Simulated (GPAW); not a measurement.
Si, 1 atom in the cell. It takes space group P6/mmm (No. 191, hexagonal). The conventional cell has a = 2.621 Å, b = 2.621 Å, c = 2.466 Å, α = 90.00°, β = 90.00°, γ = 120.00°. Si (site symmetry 6/mmm) has 8 Si at 2.47 to 2.62 Å as nearest neighbours. This isn't the form of Si at room conditions, which is diamond.

- Program: GPAW 26.7.0
- Task: single point
- Functional: RPBE
- Potentials or basis: the program's PAW data sets (release 1.2.1) made for this functional
- Cutoff: 450 eV
- Basis: pw
- k mesh: 9 × 9 × 9
- Occupations: fermi-dirac, width 0.05 eV
- Spin: no spin polarisation
- Maxiter: 120
- Convergence: default

Potentials or basis: the program's PAW data sets (release 1.2.1) made for this functional, pw.

Command:

```bash
$ OMP_NUM_THREADS=1 python run.py
```

Hardware: 1 thread of Arm Neoverse V2, with other jobs on the host.

Problem. Estimate the wall time of this run.

Solution. It took 3.1 s on 1 thread of Arm Neoverse V2, on a shared host, peak memory 0.12 GiB. Counts: scf iterations 7, plane waves 332, bands 8, k points 60.
